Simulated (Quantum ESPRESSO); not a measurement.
Ta2O5: equation of state with PBEsol

Crystal: Ta2O5.

```
Ta O
1.0
     3.67700    0.00000    0.00000
     0.00000    3.89700    0.00000
     0.00000    0.00000    6.21700
Ta O
2 5
Direct
  0.00000 0.00000 0.00000
  0.50000 0.00000 0.50000
  0.00000 0.50000 0.00000
  0.50000 0.00000 0.00000
  0.50000 0.50000 0.50000
  0.00000 0.00000 0.68100
  0.00000 0.00000 0.31900
```

```yaml
Program: Quantum ESPRESSO 7.5
Task: equation of state
Functional: PBEsol
Potentials_or_basis: GBRV 1.5 PBEsol
Cutoff: 762 eV
Density_cutoff: 6095 eV
k_mesh: 7 × 7 × 5
Occupations: fermi-dirac, width 0.05 eV
Spin: no spin polarisation
Mixing_beta: 0.5
Most_SCF_iterations: 120
SCF_threshold: 1.4e-09 Ry
```

* Equilibrium volume: 12.91 Å³/atom
* Bulk modulus at fixed shape and positions: 247 GPa
* Pressure derivative of the bulk modulus: 4.4

Energy against volume, from the lowest point:
| volume (Å³/atom) | energy (meV/atom) |
| --- | --- |
| 11.963 | 60.89 |
| 12.217 | 31.15 |
| 12.472 | 11.77 |
| 12.726 | 1.70 |
| 12.981 | 0.00 |
| 13.235 | 5.81 |
| 13.490 | 18.37 |

All runs of the series together: 7.1 min on 2 threads of Intel(R) Xeon(R) 6975P-C (Granite Rapids) (shared host).

Caveat: the cell was scaled at fixed shape and fractional positions, which overstates the stiffness of a crystal with free parameters, most of all of layers and chains. The run has no spin-orbit coupling, so splittings on Ta are missing.
